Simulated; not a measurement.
# Zn2SeS (P-4m2): how far a G0W0 gap depends on its settings

Aim: test how the G0W0 gap of Zn2SeS built on the database structure prototype moves with the number of bands, the screening cutoff and the other choices.

Code: the unnamed code. G0W0, plane waves. No spin polarisation and no zero-point or thermal motion.

## (1) The cell

The cell was relaxed beforehand with r2SCAN.

The symmetry is P-4m2 (No. 115, tetragonal); conventional cell a = 3.909 Å, c = 5.523 Å, 21.10 Å³ an atom. Zn has 2 S at 2.35 Å and 2 Se at 2.43 Å; Se has 4 Zn at 2.43 Å; S has 4 Zn at 2.35 Å.

The structure in full:

```cif
data_structure
_symmetry_space_group_name_H-M 'P-4m2'
_symmetry_Int_Tables_number 115
_cell_length_a 3.9091
_cell_length_b 3.9091
_cell_length_c 5.5226
_cell_angle_alpha 90.000
_cell_angle_beta 90.000
_cell_angle_gamma 90.000
_cell_volume 84.39
loop_
_atom_site_label
_atom_site_type_symbol
_atom_site_symmetry_multiplicity
_atom_site_Wyckoff_symbol
_atom_site_fract_x
_atom_site_fract_y
_atom_site_fract_z
_atom_site_occupancy
Zn1 Zn 2 g 0.50000 0.00000 0.76291 1
Se1 Se 1 d 0.00000 0.00000 0.50000 1
S1 S 1 b 0.50000 0.50000 0.00000 1
```

## (2) 137 empty bands, 80 eV

Input file input.yaml:

```yaml
crystal:
  lattice:
    - [3.9090792117, 0.0, 0.0]
    - [0.0, 3.9090792117, 0.0]
    - [0.0, 0.0, 5.5226479056]
  atoms:
    - { symbol: Zn, position: [0.5, 0.0, 0.7629112388] }
    - { symbol: Zn, position: [0.0, 0.5, 0.2370887612] }
    - { symbol: Se, position: [0.0, 0.0, 0.5] }
    - { symbol: S, position: [0.5, 0.5, 0.0] }
kpoints:
  mp_grid: { grid: [4, 4, 2] }
hamiltonian:
  xc: r2scan
scf:
  occupations: { method: fixed }
gw:
  n_empty_bands: 137
  ecut_chi: 80
  qp_bands: [v2, c2]
  qp_kpoints: band_edges
  screening: { model: contour_deformation }
```

Started as:

```
$ dft run input.yaml --threads 2 --pin off --max-ram 3686MiB --backend cpu --events-out ev --progress --plain --runs-dir out
```

Log, shortened:

```text
Warning: RAYON_NUM_THREADS=2 ignored (pool sized by the plan → 2); use --threads N
[...]
Pseudopotentials: kind: paw
Pseudopotential: Zn, paw, valence charge 12, recommended cutoff 500 eV (meta_gga), Zn.paw
Pseudopotential: Se, paw, valence charge 16, recommended cutoff 500 eV (meta_gga), Se.paw
Pseudopotential: S, paw, valence charge 6, recommended cutoff 500 eV (meta_gga), S.paw
Functional definition: r2SCAN
[...]
Crystal: 4 atoms, lattice volume = 84.391 Å³
Basis set: ecut = 500 eV, 2157 PW (Γ), exchange–correlation on 120×120×180 points (64 copies of the dense FFT grid, shifted against one another)
Bands: 28, of which v1, the nominal top of the filled ones, is band 23 counted from 1 (22 counted from 0)
[...]
     5    25      9.6730    -8.6382    -3.8838   -13.0536  0.8027    10.2089    10.2046  root
     7    22      5.1113   -21.3327     2.6268   -18.2168  0.7732     4.6181     4.6221  root
     7    23      5.2511   -21.2509     2.6413   -18.1219  0.7723     4.7592     4.7632  root
     7    24     11.1090    -8.9429    -4.1951   -13.7767  0.7903    11.7550    11.7477  root
     7    25     11.1104    -8.4991    -4.1160   -13.1388  0.7934    11.6387    11.6341  root
    10    22      3.8524   -19.1679     2.8041   -15.8295  0.7620     3.3123     3.3181  root
    10    23      4.0511   -19.1417     2.6361   -15.9648  0.7693     3.5047     3.5103  root
    10    24      9.3810    -7.2429    -3.5054   -10.9328  0.8092     9.5660     9.5655  root
    10    25      9.8517    -7.0463    -3.5148   -10.6852  0.8099     9.9759     9.9757  root
```

It took 42 s on 2 threads of Arm Neoverse V1, shared host; peak memory 0.66 GiB.

On its 4×4×2 mesh the gap goes from 2.16 eV (r2SCAN) to 3.01 eV, a shift of +0.85 eV, with 137 empty bands and a screening cutoff of 80 eV. The renormalisation factors Z of the two edge bands lie between 0.77 and 0.81.

## (3) 317 empty bands, 140 eV

Edit input.yaml of step 2 so:

```diff
@@ -17,4 +17,4 @@
 gw:
-  n_empty_bands: 137
-  ecut_chi: 80
+  n_empty_bands: 317
+  ecut_chi: 140
   qp_bands: [v2, c2]
```

Started as:

```
$ dft run input.yaml --threads 2 --pin off --max-ram 3686MiB --backend cpu --events-out ev --progress --plain --runs-dir out
```

Log, shortened:

```text
Warning: RAYON_NUM_THREADS=2 ignored (pool sized by the plan → 2); use --threads N
[...]
[... 5 set-up lines as earlier in the session ...]
[...]
Crystal: 4 atoms, lattice volume = 84.391 Å³
[...]
     7    24     11.1090    -8.9429    -4.4394   -13.7767  0.7898    11.5059    11.5034  root
     7    25     11.1104    -8.4991    -4.3360   -13.1388  0.7930    11.4156    11.4141  root
    10    22      3.8524   -19.1679     2.6097   -15.8295  0.7607     3.1126     3.1238  root
    10    23      4.0511   -19.1417     2.4412   -15.9648  0.7685     3.3044     3.3154  root
    10    24      9.3810    -7.2429    -3.6058   -10.9328  0.8093     9.4651     9.4650  root
    10    25      9.8517    -7.0463    -3.6002   -10.6852  0.8098     9.8904     9.8904  root
```

Wall time 3 min (2 threads of Arm Neoverse V1, shared host); peak memory 1.2 GiB.

On its 4×4×2 mesh the gap goes from 2.16 eV (r2SCAN) to 2.97 eV, a shift of +0.81 eV, with 317 empty bands and a screening cutoff of 140 eV. The renormalisation factors Z of the two edge bands lie between 0.77 and 0.81.

## (4) 583 empty bands, 210 eV

Edit input.yaml of step 3 so:

```diff
@@ -17,4 +17,4 @@
 gw:
-  n_empty_bands: 317
-  ecut_chi: 140
+  n_empty_bands: 583
+  ecut_chi: 210
   qp_bands: [v2, c2]
```

Started as:

```
$ dft run input.yaml --threads 2 --pin off --max-ram 3686MiB --backend cpu --events-out ev --progress --plain --runs-dir out
```

Log, shortened:

```text
Warning: RAYON_NUM_THREADS=2 ignored (pool sized by the plan → 2); use --threads N
[...]
[... 5 set-up lines as earlier in the session ...]
[...]
Crystal: 4 atoms, lattice volume = 84.391 Å³
[...]
     7    24     11.1090    -8.9429    -4.5528   -13.7767  0.7896    11.3913    11.3901  root
     7    25     11.1104    -8.4991    -4.4331   -13.1388  0.7929    11.3176    11.3170  root
    10    22      3.8524   -19.1679     2.5120   -15.8295  0.7605     3.0113     3.0261  root
    10    23      4.0511   -19.1417     2.3438   -15.9648  0.7683     3.2035     3.2180  root
    10    24      9.3810    -7.2429    -3.6585   -10.9328  0.8092     9.4124     9.4123  root
    10    25      9.8517    -7.0463    -3.6438   -10.6852  0.8098     9.8467     9.8467  root
```

Wall time 9.9 min (2 threads of Arm Neoverse V1, shared host); peak memory 2 GiB.

With 583 empty bands and 210 eV for the screening, the 4×4×2 mesh shows 2.16 eV for r2SCAN and 2.97 eV for the quasiparticles (+0.81 eV). The renormalisation factors Z of the two edge bands lie between 0.77 and 0.81.

## (5) Starting from HSE06

Edit input.yaml of step 4 so:

```diff
@@ -13,3 +13,3 @@
 hamiltonian:
-  xc: r2scan
+  xc: hse06
 scf:
@@ -17,4 +17,4 @@
 gw:
-  n_empty_bands: 583
-  ecut_chi: 210
+  n_empty_bands: 317
+  ecut_chi: 140
   qp_bands: [v2, c2]
```

Started as:

```
$ dft run input.yaml --threads 2 --pin off --max-ram 3686MiB --backend cpu --events-out ev --progress --plain --runs-dir out
```

Log:

```text
Warning: RAYON_NUM_THREADS=2 ignored (pool sized by the plan → 2); use --threads N
Engine: dft, aarch64-unknown-linux-gnu
[... 1 set-up line as earlier in the session ...]
Pseudopotential: Zn, paw, valence charge 12, recommended cutoff 420 eV (normal), Zn.paw
Pseudopotential: Se, paw, valence charge 16, recommended cutoff 420 eV (normal), Se.paw
Pseudopotential: S, paw, valence charge 6, recommended cutoff 420 eV (normal), S.paw
Functional definition: HSE06
  parameter a = 0.25
  parameter omega = 0.11/bohr
  exchange = pbe_x - a*pbe_x_sr(omega) + a*exact_x_sr(omega)
  correlation = pbe_c
davidson cushion auto → on  (no smearing: the cushion is to keep the highest requested band from converging to the state above it; pin scf.eigensolver.cushion to override)
Crystal: 4 atoms, lattice volume = 84.391 Å³
Basis set: ecut = 420 eV, 1675 PW (Γ)
Bands: 28, of which v1, the nominal top of the filled ones, is band 23 counted from 1 (22 counted from 0)
Symmetry: 8 space group operations
Space group: P-4m2 (ITA 115), of the structure as read, at distance tolerance 4.4e-5 Å
k-points: 12 of 32
Non-local potential: Zn, projectors of the file, l = 0: 2, l = 1: 2, l = 2: 3, l = 3: 1
Non-local potential: Se, projectors of the file, l = 0: 2, l = 1: 2, l = 2: 3, l = 3: 1
Non-local potential: S, projectors of the file, l = 0: 2, l = 1: 2, l = 2: 2
PAW form: soft (Blöchl's): semilocal exchange-correlation on the pseudo side does not see the compensation charge
PAW frozen core: Zn, regenerated for the run's functional, and the local potential with it (the file was generated under x = pbe(κ = 0.804, μ = 0.2195149727645171), c = pbe(β = 0.06672455060314922))
PAW frozen core: Se, regenerated for the run's functional, and the local potential with it (the file was generated under x = pbe(κ = 0.804, μ = 0.2195149727645171), c = pbe(β = 0.06672455060314922))
PAW frozen core: S, regenerated for the run's functional, and the local potential with it (the file was generated under x = pbe(κ = 0.804, μ = 0.2195149727645171), c = pbe(β = 0.06672455060314922))
PAW one-centre angular grid: Zn, 590 points (default); XC on 64 Gauss nodes
PAW one-centre angular grid: Se, 590 points (default); XC on 64 Gauss nodes
PAW one-centre angular grid: S, 110 points (default); XC on 64 Gauss nodes
Initial density: superposition of atomic densities (neutral atoms: chi_scale 0, normalization atom), corrected by the library's trained network
Initial wavefunctions: pseudopotential atomic-orbital guess
Functional: x = pbe(κ = 0.804, μ = 0.2195149727645171), c = pbe(β = 0.06672455060314922), warm-up for x = pbe(κ = 0.804, μ = 0.2195149727645171) + 0.25 (exact − pbe) at short range (hse, ω = 0.20786987370883472 Å⁻¹), c = pbe(β = 0.06672455060314922); HSE06 as pw.x's `hse` composes it (authors' and Libxc's form: `xc: wpbeh`)
SCF iter   1: F=—  HF=-13012.168010 eV  |F-HF|=—  |Δ(HF+E_count)|=         —  Δρ=1.71e-3  dr2=1.95e-3  ethr=1.77e-3  ⟨swp⟩=9.3  Hψ=1619  notcnv=0
preconditioner: auto → none  [insulator: Δε(μ)=1.617 eV  Ē_g=11.009 eV  n_scr=20 (ndim 8)  ℏωp=24.3 eV  f_vac=0.070]
SCF iter   2: F=—  HF=-13012.167862 eV  |F-HF|=—  |Δ(HF+E_count)|=   1.48e-4  Δρ=1.30e-3  dr2=9.78e-4  ethr=4.24e-6  ⟨swp⟩=5.1  Hψ=1343  notcnv=0  defer=2
iter 3 solved again at ethr=3.49e-8 eV; its pass at ethr=2.13e-6 eV (dr2=1.60e-5 eV) is discarded
SCF iter   3: F=-13012.167506 eV  HF=-13012.167454 eV  |F-HF|=5.19e-5  |Δ(HF+E_count)|=   4.08e-4  Δρ=2.02e-4  dr2=1.61e-5  ethr=3.49e-8  ⟨swp⟩=2.9  Hψ=1802  notcnv=0
SCF 1 stopped early in 3 iterations: F = -13012.167506 eV  dr2 = 1.61e-5
Initial density: handed on by an earlier stage of this run
Initial wavefunctions: those handed on with the density
Functional: x = pbe(κ = 0.804, μ = 0.2195149727645171) + 0.25 (exact − pbe) at short range (hse, ω = 0.20786987370883472 Å⁻¹), c = pbe(β = 0.06672455060314922); HSE06 as pw.x's `hse` composes it (authors' and Libxc's form: `xc: wpbeh`)
Exchange kernel: α = 0.2500, screened, ω = 0.2079 Å⁻¹, Wigner–Seitz truncation, v(0) = 1003.3842 eV·Å³, q-mesh 4×4×2, nearest image of the exchange supercell L = 11.05 Å, pair-density grid 18×18×24, without the augmentation charges, whose exchange is taken in its separable form by FFT convolution over the k-point mesh (sized by the pseudopotential files, 27×27×40 at the most), smooth part of the exact exchange by density-matrix convolution
Frozen-core exchange: fock
SCF iter   1: F=—  HF=-13014.553084 eV  |F-HF|=—  |Δ(HF+E_count)|=         —  Δρ=2.10e-2  dr2=1.91e-1  ethr=3.51e-7  ⟨swp⟩=7.8  Hψ=2136  notcnv=0
preconditioner: auto → none  [insulator: Δε(μ)=2.745 eV  Ē_g=13.529 eV  n_scr=20 (ndim 8)  ℏωp=24.3 eV  f_vac=0.069]
SCF iter   2: F=—  HF=-13014.495476 eV  |F-HF|=—  |Δ(HF+E_count)|=   5.76e-2  Δρ=3.14e-3  dr2=1.20e-2  ethr=3.51e-7  ⟨swp⟩=6.0  Hψ=1685  notcnv=0
SCF iter   3: F=—  HF=-13014.503912 eV  |F-HF|=—  |Δ(HF+E_count)|=   8.44e-3  Δρ=4.53e-3  dr2=8.25e-3  ethr=3.51e-7  ⟨swp⟩=5.2  Hψ=1561  notcnv=0
SCF iter   4: F=—  HF=-13014.503127 eV  |F-HF|=—  |Δ(HF+E_count)|=   7.86e-4  Δρ=1.88e-3  dr2=1.37e-3  ethr=3.51e-7  ⟨swp⟩=4.0  Hψ=1216  notcnv=0
SCF iter   5: F=—  HF=-13014.505271 eV  |F-HF|=—  |Δ(HF+E_count)|=   2.14e-3  Δρ=9.77e-4  dr2=4.04e-4  ethr=3.51e-7  ⟨swp⟩=4.0  Hψ=1160  notcnv=0
SCF iter   6: F=-13014.505064 eV  HF=-13014.505068 eV  |F-HF|=4.07e-6  |Δ(HF+E_count)|=   2.02e-4  Δρ=5.84e-5  dr2=6.09e-6  ethr=3.51e-7  ⟨swp⟩=4.0  Hψ=1124  notcnv=0
SCF 2 stopped early in 6 iterations: F = -13014.505064 eV  dr2 = 6.09e-6
hybrid outer 1: dexx = +2.344e-2 eV, tail = 1.24e-4 eV
Exchange kernel: α = 0.2500, screened, ω = 0.2079 Å⁻¹, Wigner–Seitz truncation, v(0) = 1003.3842 eV·Å³, q-mesh 4×4×2, nearest image of the exchange supercell L = 11.05 Å, pair-density grid 18×18×24, without the augmentation charges, whose exchange is taken in its separable form by FFT convolution over the k-point mesh (sized by the pseudopotential files, 27×27×40 at the most), smooth part of the exact exchange by density-matrix convolution
Frozen-core exchange: fock
SCF iter   1: F=—  HF=-13014.504028 eV  |F-HF|=—  |Δ(HF+E_count)|=         —  Δρ=1.07e-4  dr2=7.36e-6  ethr=1.35e-6  ⟨swp⟩=3.0  Hψ=761  notcnv=0
preconditioner: auto → none  [insulator: Δε(μ)=2.773 eV  Ē_g=13.254 eV  n_scr=20 (ndim 8)  ℏωp=24.3 eV  f_vac=0.072]
iter 2 solved again at ethr=3.88e-10 eV; its pass at ethr=1.20e-8 eV (dr2=1.78e-7 eV) is discarded
SCF iter   2: F=—  HF=-13014.504028 eV  |F-HF|=—  |Δ(HF+E_count)|=   3.23e-7  Δρ=2.38e-5  dr2=5.02e-7  ethr=3.88e-10  ⟨swp⟩=2.0  Hψ=1980  notcnv=0
SCF iter   3: F=—  HF=-13014.504030 eV  |F-HF|=—  |Δ(HF+E_count)|=   2.14e-6  Δρ=2.12e-5  dr2=2.50e-7  ethr=3.88e-10  ⟨swp⟩=4.8  Hψ=1192  notcnv=0  defer=1
SCF iter   4: F=-13014.504030 eV  HF=-13014.504030 eV  |F-HF|=9.18e-9  |Δ(HF+E_count)|=   6.75e-8  Δρ=3.60e-6  dr2=1.46e-8  ethr=3.88e-10  ⟨swp⟩=3.0  Hψ=924  notcnv=0
SCF 3 converged in 4 iterations: F = -13014.504030 eV  dr2 = 1.46e-8
hybrid outer 2: dexx = +2.186e-6 eV, tail = 9.59e-8 eV, Δε = 5.49e-3 eV (about 2.15e-4 eV left of the loop's levels)
NSCF: frozen V_eff on 12 k-points
Exchange-term sweep: 0 of 12 (spin, k) points
Exchange-term sweep: 1 of 12 (spin, k) points
Exchange-term sweep: 2 of 12 (spin, k) points
Exchange-term sweep: 3 of 12 (spin, k) points
Exchange-term sweep: 4 of 12 (spin, k) points
Exchange-term sweep: 5 of 12 (spin, k) points
Exchange-term sweep: 6 of 12 (spin, k) points
Exchange-term sweep: 7 of 12 (spin, k) points
Exchange-term sweep: 8 of 12 (spin, k) points
Exchange-term sweep: 9 of 12 (spin, k) points
Exchange-term sweep: 10 of 12 (spin, k) points
Exchange-term sweep: 11 of 12 (spin, k) points
Exchange-term sweep: 12 of 12 (spin, k) points
G₀W₀ screening: q 1/12
G₀W₀ screening: q 2/12 (q-point 3)
G₀W₀ screening: q 3/12 (q-point 4)
G₀W₀ screening: q 4/12 (q-point 7)
G₀W₀ screening: q 5/12 (q-point 8)
G₀W₀ screening: q 6/12 (q-point 9)
G₀W₀ screening: q 7/12 (q-point 10)
G₀W₀ screening: q 8/12 (q-point 5)
G₀W₀ screening: q 9/12 (q-point 6)
G₀W₀ screening: q 10/12 (q-point 2)
G₀W₀ screening: q 11/12
G₀W₀ screening: q 12/12
G₀W₀ self-energy: k 1/6
G₀W₀ self-energy: k 2/6
G₀W₀ self-energy: k 3/6
G₀W₀ self-energy: k 4/6
G₀W₀ self-energy: k 5/6
G₀W₀ self-energy: k 6/6
hybrid SCF converged: 2 outer / 10 inner (+3 warm-up), last move |dexx| = 2.19e-6 eV, tail = 9.59e-8 eV
Stability not checked: this state was not tested for a lower state beside it, because the functional holds exact exchange (a hybrid, or Hartree-Fock), whose exchange loop this test does not read (fock_operator; see scf.lower_state_search)
Free energy (F): -13014.504030 eV
Frozen-core exchange: fock
Harris-Foulkes:  -13014.504030 eV  (|F-HF|=9.18e-9)
Internal energy: -13014.504030 eV  (E = F + TS)
E sigma→0 (E₀):  -13014.504030 eV
Fermi energy:    5.776601 eV
--- Per-component energies (eV) ---
  E_band       = -479.988821
  E_kinetic    = 487.208338
  E_local      = -6604.551683  (includes V_loc(G=0)·N_el)
  E_nonlocal   = 669.503596
  E_hartree    = 2983.946049
  E_xc         = -379.135051
  E_vxc        = -232.016175  (∫ρ·V_xc dr)
  E_exx        = -163.421862  (= α·E_x^exact, valence–valence)
  E_paw        = -6108.853988  (= ΣΔE_a)
  E_vpaw       = -441.177001  (= ΣTr[D̂ρ^β])
  E_aug_tail   = -0.001268  (compensation charges beyond the density's cutoff)
  E_ewald      = -3899.315167
  E_core_change = 0.117005  (= ΣΔE_core)
  E_smearing   = -0.000000  (= −TS)
  E_closure    = -0.000000  (closes the sum)
  Σ components = -13014.504030   (vs F -13014.504030, Δ=0.00e0)
--- Band table (eV; the first three rows and the last of 12) ---
  k-point 0: bands = ["-44.3958", "-44.3958", "-44.3946", "-44.3823", "-44.3767", "-8.6575", "-7.3991", "-2.3928", "-2.3928", "-2.3912", "-2.2649", "-2.1272", "-2.1272", "-2.0084", "-2.0065", "-1.9502", "-1.7403", "0.6280", "3.2987", "3.2987", "5.7018", "5.7766", "5.7766", "8.5500", "9.8642"]
  k-point 1: bands = ["-44.3958", "-44.3958", "-44.3946", "-44.3823", "-44.3767", "-8.1729", "-7.9823", "-2.3581", "-2.3105", "-2.3034", "-2.3034", "-2.2428", "-2.2428", "-2.0504", "-2.0066", "-1.9885", "-1.9684", "2.7889", "2.8073", "3.9873", "3.9873", "4.7840", "4.7840", "10.8454", "10.9393"]
  k-point 2: bands = ["-44.3958", "-44.3958", "-44.3946", "-44.3822", "-44.3767", "-8.3586", "-7.4189", "-2.3583", "-2.3402", "-2.3306", "-2.2566", "-2.1688", "-2.0868", "-2.0170", "-1.9994", "-1.9794", "-1.6481", "0.7576", "2.3101", "3.5564", "3.7008", "4.7935", "5.5902", "10.1660", "10.7379"]
  k-point 11: bands = ["-44.3958", "-44.3958", "-44.3945", "-44.3818", "-44.3767", "-7.5311", "-7.2682", "-2.2414", "-2.2414", "-2.2120", "-2.1576", "-2.0452", "-2.0452", "-2.0171", "-2.0171", "-1.6173", "-1.6103", "0.8007", "0.8007", "2.7223", "2.7223", "2.7263", "3.0078", "12.2602", "12.3813"]
  guard bands above this table: 3 of the run's 28 bands. The solve was not asked for them (output.publish_guard_bands: true or output.eigenvalues: true publishes all)
--- G₀W₀: contour deformation, 6 samples at zero and on the imaginary axis and 1 off it, 32 q-points, 317 empty bands' worth ---
  eigenvalues of the whole cell's RPA ε∞ on this k-mesh (on a slab, of 1 + 4πα/V) = 5.1491, 5.5482, 5.5482; static W/v taken at q = 0 is 0.186445
  gw.qp_kpoints: band_edges: 6 of 12 stored k-points solved, in 1 pass; an edge of the gap read off the rows below is read off those points alone
    valence top: of the k-points left out ik 4 came nearest to being solved in a further pass, in band 23 (counted from 1, as in the quasiparticle table): it holds the edge there only if its correction is more favourable than any solved in that band by at least 0.610 eV; those differ by 0.094 eV
    conduction bottom: of the k-points left out ik 3 came nearest to being solved in a further pass, in band 24 (counted from 1, as in the quasiparticle table): it holds the edge there only if its correction is more favourable than any solved in that band by at least 1.884 eV; those differ by 0.137 eV
    ik  band        ε_KS         Σx   Σc(E_QP)       V_xc       Z   E_QP_lin       E_QP  E_QP is
     0    22      5.7766   -21.4241     1.9684   -19.0391  0.7960     5.3581     5.3600  root
     0    23      5.7766   -21.4241     1.9684   -19.0391  0.7960     5.3581     5.3600  root
     0    24      8.5500    -8.7197    -3.9110   -12.7090  0.8198     8.6284     8.6283  root
     0    25      9.8642    -6.7582    -3.5902   -10.3317  0.8262     9.8476     9.8476  root
     1    22      4.7840   -19.3869     1.9851   -16.9140  0.7946     4.2932     4.2962  root
     1    23      4.7840   -19.3869     1.9851   -16.9140  0.7946     4.2932     4.2962  root
     1    24     10.8454    -6.5044    -3.9317   -10.4205  0.8179    10.8299    10.8299  root
     1    25     10.9393    -7.7583    -4.1366   -12.0634  0.8128    11.1079    11.1076  root
     2    22      4.7935   -20.3505     2.1016   -17.8151  0.7910     4.3575     4.3597  root
     2    23      5.5902   -20.9901     1.9653   -18.5934  0.7957     5.1567     5.1588  root
     2    24     10.1660    -8.5847    -3.9892   -12.6684  0.8127    10.2606    10.2605  root
     2    25     10.7379    -7.7797    -3.8769   -11.7322  0.8193    10.8136    10.8135  root
     5    22      4.8611   -20.1976     2.0223   -17.7269  0.7930     4.4103     4.4127  root
     5    23      5.2234   -19.7733     1.8964   -17.4007  0.7972     4.7446     4.7472  root
     5    24      9.6735    -8.2330    -3.9509   -12.2944  0.8181     9.7841     9.7840  root
     5    25      9.9618    -8.3164    -4.0057   -12.4752  0.8198    10.1152    10.1149  root
     7    22      4.6944   -20.2117     2.0819   -17.6903  0.7911     4.2526     4.2549  root
     7    23      4.8269   -20.1947     2.1040   -17.6546  0.7902     4.3884     4.3907  root
     7    24     11.4408    -8.0770    -4.1926   -12.3907  0.8113    11.5621    11.5619  root
     7    25     11.4867    -8.5243    -4.2896   -13.0021  0.8087    11.6753    11.6749  root
    10    22      3.3917   -18.4289     2.2851   -15.6768  0.7814     2.9216     2.9248  root
    10    23      3.6248   -18.3156     2.1218   -15.6831  0.7886     3.1106     3.1142  root
    10    24      9.5750    -6.7975    -3.5563   -10.3437  0.8260     9.5650     9.5650  root
    10    25     10.0315    -6.6171    -3.5514   -10.1236  0.8261     9.9866     9.9866  root
```

Run time: 5.2 min. Hardware: 2 threads of Arm Neoverse V1, shared host; peak memory 1.4 GiB.

With 317 empty bands and 140 eV for the screening, the 4×4×2 mesh shows 2.77 eV for HSE06 and 3.27 eV for the quasiparticles (+0.50 eV). The renormalisation factors Z of the two edge bands lie between 0.79 and 0.83.

[end of part 1 of 3]
